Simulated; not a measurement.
AlP under changes of volume

One of the cells (20.246 Å³/atom); the others are scaled copies at fixed shape and fractional positions:

```
P Al
1.0
     0.00000    2.72550    2.72550
     2.72550    0.00000    2.72550
     2.72550    2.72550    0.00000
P Al
1 1
Direct
  0.75000 0.75000 0.75000
  0.00000 0.00000 0.00000
```

| Property | Result |
| --- | --- |
| Program | unnamed code |
| Functional | PBEsol |
| Potentials or basis | built-in PAW |
| Cutoff | 420 eV (not typed: the program's choice for these potentials) |
| k mesh | 8 × 8 × 8 |
| Occupations | fermi-dirac, width 0.05 eV |
| Spin | no spin polarisation |

```tsv
volume (Å³/atom)	energy over the lowest point (meV/atom)	pressure (GPa)	gap on the mesh (eV)
19.031	30.35	7.3	1.30
19.436	14.85	5.0	1.35
19.841	4.97	2.9	1.39
20.246	0.19	1.0	1.43
20.651	0.00	-0.8	1.47
21.056	?	?	?
21.461	11.68	-3.7	1.54
```

Task: What does the run at 21.056 Å³/atom give?

Result: Energy over the lowest point 3.97 meV/atom; pressure -2.3 GPa; gap on the mesh 1.51 eV.

Worked out: A Birch-Murnaghan fit of order 3 (a polynomial in V^(-2/3)) to the other rows has its minimum at 20.46 Å³/atom with B0 = V·E''(V) = 87 GPa and B' = 4.1. It gives 3.96 meV/atom at 21.056 Å³/atom, against the run's 3.97, and -dE/dV = -2.3 GPa, against -2.3. A straight line through the other rows of the gap, of slope 1.98 eV per unit of ln V, gives 1.51 eV, against the run's 1.51.

Energies are extrapolated to zero smearing.

Caveats: the PAW data sets come from PBE, with cores solved anew for the run's functional, which leaves a small shift of forces and pressure.

A mesh can miss the band edges.

Run times: 7 timed runs behind this (PBEsol single point; inputs of 2 atoms) took 1 to 1.5 s of wall time each (median 1.1 s), on 2 threads of AMD EPYC 7R43 (Zen 3). Launch command: `dft run input.yaml --threads 2 --pin off --max-ram 5632MiB --backend cpu --events-out ev --progress --plain --runs-dir out`. The hosts were shared, and the program was a development build.
